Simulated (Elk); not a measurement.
Wanted: the native input for an Elk 11.2.3 (patched build) run.

| Item | Value |
| --- | --- |
| Task | band structure |
| Functional | LDA |
| Potentials or basis | APW+lo |
| rgkmax | 8 |
| k mesh | 6 × 6 × 1 |
| Occupations | fermi-dirac, width 0.05 eV |
| Spin | no spin polarisation |
| Band path | G-M-K-G-A-L-H-A |
| tasks | [0, 21] |
| Muffin-tin radii | Bi 2.8 bohr |
| gmaxvr | 14 |
| lmaxapw | 9 |
| lmaxo | 8 |
| nrmtscf | 1.5 |
| nempty | 8 |
| epspot | 1e-06 |
| epsengy | 1e-05 |
| maxscl | 120 |
| lradstp | 2 |
| spincore | yes |
| tforce | yes |

Bi, a slab with vacuum:

```
Bi
1.0
     4.53900    0.00000    0.00000
    -2.26950    3.93089    0.00000
     0.00000    0.00000   38.65800
Bi
5
Direct
  0.66667 0.33333 0.19401
  0.33333 0.66667 0.34700
  0.66667 0.33333 0.50000
  0.33333 0.66667 0.65300
  0.66667 0.33333 0.80599
```

The cell isn't the ideal one: the (0 0 1) slab of Bi, cut from the database cell, not relaxed.

The input as run:

elk.in

```
tasks
  0
  21

xctype
  3

rgkmax
  8.0

gmaxvr
  14.0

lmaxapw
  9

lmaxo
  8

nrmtscf
  1.5

nempty
  8

epspot
  1e-06

epsengy
  1e-05

maxscl
  120

stype
  3

swidth
  0.001837466

lradstp
  2

spincore
  .true.

tforce
  .true.

plot1d
  8 80
  0.0 0.0 0.0
  0.5 0.0 0.0
  0.3333333333 0.3333333333 0.0
  0.0 0.0 0.0
  0.0 0.0 0.5
  0.5 0.0 0.5
  0.3333333333 0.3333333333 0.5
  0.0 0.0 0.5

sppath
  './'

avec
  8.57746744610 0.00000000000 0.00000000000
  -4.28873372288 7.42830470847 0.00000000000
  0.00000000000 0.00000000000 73.05303252578

atoms
  1
  'Bi.in'
  5
  0.6666666667 0.3333333334 0.1940090020   0.000 0.000 0.000
  0.3333333333 0.6666666666 0.3470045010   0.000 0.000 0.000
  0.6666666667 0.3333333334 0.5000000000   0.000 0.000 0.000
  0.3333333333 0.6666666666 0.6529954990   0.000 0.000 0.000
  0.6666666667 0.3333333334 0.8059909980   0.000 0.000 0.000

ngridk
  6 6 1
```

Bi.in

```
 'Bi'                                       : spsymb
 'bismuth'                                  : spname
  -83.0000                                  : spzn
   380947.9285                              : spmass
  0.219529E-06    2.8000    49.7254    700    : rminsp, rmt, rmaxsp, nrmt
  24                                        : nstsp
   1   0   1   2.00000  T                   : nsp, lsp, ksp, occsp, spcore
   2   0   1   2.00000  T
   2   1   1   2.00000  T
   2   1   2   4.00000  T
   3   0   1   2.00000  T
   3   1   1   2.00000  T
   3   1   2   4.00000  T
   3   2   2   4.00000  T
   3   2   3   6.00000  T
   4   0   1   2.00000  T
   4   1   1   2.00000  T
   4   1   2   4.00000  T
   4   2   2   4.00000  T
   4   2   3   6.00000  T
   4   3   3   6.00000  T
   4   3   4   8.00000  T
   5   0   1   2.00000  T
   5   1   1   2.00000  T
   5   1   2   4.00000  T
   5   2   2   4.00000  F
   5   2   3   6.00000  F
   6   0   1   2.00000  F
   6   1   1   1.00000  F
   6   1   2   2.00000  F
   1                                        : apword
    0.1500   0  F                           : apwe0, apwdm, apwve
   0                                        : nlx
   5                                        : nlorb
   0   2                                    : lorbl, lorbord
    0.1500   0  F                           : lorbe0, lorbdm, lorbve
    0.1500   1  F
   1   2                                    : lorbl, lorbord
    0.1500   0  F                           : lorbe0, lorbdm, lorbve
    0.1500   1  F
   2   2                                    : lorbl, lorbord
    0.1500   0  F                           : lorbe0, lorbdm, lorbve
    0.1500   1  F
   2   2                                    : lorbl, lorbord
    0.1500   0  F                           : lorbe0, lorbdm, lorbve
   -0.9498   0  T
   0   2                                    : lorbl, lorbord
    0.1500   0  F                           : lorbe0, lorbdm, lorbve
   -0.5393   0  T
```

Potentials or basis: APW+lo.

Launch:

```sh
$ OMP_NUM_THREADS=8 elk
```

It gave:

- Largest force: 0.047 eV/Å
- Band gap along the path: none (metal or under the smearing width)
- Density of states at the Fermi level: 28.55 states/eV per cell

Caveat: with lmaxo under 10 this program's forces and energies of distorted or low-symmetry cells aren't converged; spin-orbit coupling is left out, which moves the levels of the heavy elements; some core charge leaks from the spheres.

Run time: 14 min on 8 threads of Arm Neoverse V2 (shared host), peak memory 3.1 GiB.
